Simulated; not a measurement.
The system is MnAu4.

```xyz
5
Lattice="-3.2653 3.2653 2.0011 3.2653 -3.2653 2.0011 3.2653 3.2653 -2.0011" Properties=species:S:1:pos:R:3 pbc="T T T"
Au    1.3362    3.9284    0.0000
Au    0.6631    1.9290    2.0011
Au    2.6021    1.3362    0.0000
Au    1.9290   -0.6631    2.0011
Mn    0.0000    0.0000    0.0000
```

The cell is a database's computed one.

* Program: an electronic-structure code
* Task: relaxation of cell and atoms
* Functional: revPBE
* Potentials or basis: built-in PAW
* Cutoff: 420 eV (not typed: the program's choice for these potentials)
* k mesh: 8 × 8 × 8
* Occupations: fermi-dirac, width 0.05 eV
* Spin: collinear spin, ferromagnetic start
* Starting moments: [0.0, 0.0, 0.0, 0.0, 4.0] μB

At the start: volume 17.07 Å³/atom.

How do energy, volume and symmetry change on relaxing?

It ends after 5 steps and the volume is 17.72 Å³/atom (+3.8 %); space group I4/m (No. 87, to 0.05 Å); moment 4.24 μB per cell.

Step by step:
| step | energy change (eV) | largest force (eV/Å) | volume (Å³) |
| --- | --- | --- | --- |
| 1 | 0.0000 | 0.0201 | 85.34 |
| 2 | -0.0449 | 0.0258 | 89.03 |
| 3 | -0.0460 | 0.0090 | 88.61 |
| 4 | -0.0461 | 0.0069 | 88.58 |
| 5 | -0.0473 | 0.0069 | 88.58 |

Final structure:
```
Au Mn
1.0
    -3.30687    3.30687    2.02499
     3.30687   -3.30687    2.02499
     3.30687    3.30687   -2.02499
Au Mn
4 1
Direct
  0.60130 0.20511 0.80642
  0.79489 0.60130 0.39619
  0.20511 0.39870 0.60381
  0.39870 0.79489 0.19358
  0.00000 0.00000 0.00000
```

Caveat: the plane-wave basis is chosen anew once the cell has moved, so the energies of steps on either side of that aren't comparable; the PAW data sets come from PBE, with cores solved anew for the run's functional, which leaves a small shift of forces and pressure.

The revPBE cell relaxation behind this (5 atoms in its input) took 2.6 min (wall time) on 2 threads of Intel Xeon Platinum 8259CL (Skylake/Cascade Lake), with a peak memory of 0.85 GiB. Launch command: `dft run input.yaml --threads 2 --pin off --max-ram 5632MiB --backend cpu --events-out ev --progress --plain --runs-dir out`. The host was shared with other jobs. The program was a development build.
